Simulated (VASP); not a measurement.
Wanted: the native input for a VASP 6.6.1 run.

| Quantity | Value |
| --- | --- |
| Task | electric field gradients |
| Functional | LDA |
| Potentials or basis | VASP PAW LDA potentials, release 64 (W_sv, O) |
| Cutoff | 520 eV |
| k mesh | 7 × 7 × 7 |
| Occupations | gaussian, width 0.02 eV |
| Spin | no spin polarisation |
| Further INCAR settings | ALGO = Normal; EDIFF = 1e-08 |

The structure of WO3 lies in POSCAR:

```
WO3
1.0
    3.8062047500      0.0000000000      0.0000000000
    0.0000000000      3.8062047500      0.0000000000
    0.0000000000      0.0000000000      3.8062047500
W O
1 3
Direct
    0.0000000000      0.0000000000      0.0000000000
    0.5000000000      0.0000000000      0.0000000000
    0.0000000000      0.5000000000      0.0000000000
    0.0000000000      0.0000000000      0.5000000000
```

The cell comes from a database or a generator and needn't be the stable form of this composition.

These files were run (other wordings do the same):

INCAR

```
SYSTEM = WO3
PREC = Accurate ; ENCUT = 520
EDIFF = 1E-8 ; ISMEAR = 0
SIGMA = 0.02 ; LREAL = .FALSE.
LASPH = .TRUE. ; NELM = 60
ALGO = Normal ; ISIF = 2
LWAVE = .FALSE. ; LCHARG = .FALSE.
LEFG = .TRUE.
```

KPOINTS

```
Automatic mesh
0
G
  7 7 7
  0 0 0
```

Potentials or basis: VASP PAW LDA potentials, release 64 (W_sv, O).

The run is started by

```console
$ cat potpaw_LDA.64/W_sv/POTCAR potpaw_LDA.64/O/POTCAR > POTCAR
$ mpirun -np 1 vasp_std > vasp.out
```

It gave:

```yaml
Pressure: -3.3 GPa
Band_gap_on_the_k_mesh: 0.56 eV, indirect (least direct gap 1.57 eV)
```

Caveat: spin-orbit coupling is left out, which moves the levels of the heavy elements; an odd mesh through Γ misses points on the zone boundary, where band edges often lie.

It took 14 s on 1 thread of Intel(R) Xeon(R) Platinum 8375C CPU @ 2.90GHz (Ice Lake) (shared host), peak memory 0.15 GiB.
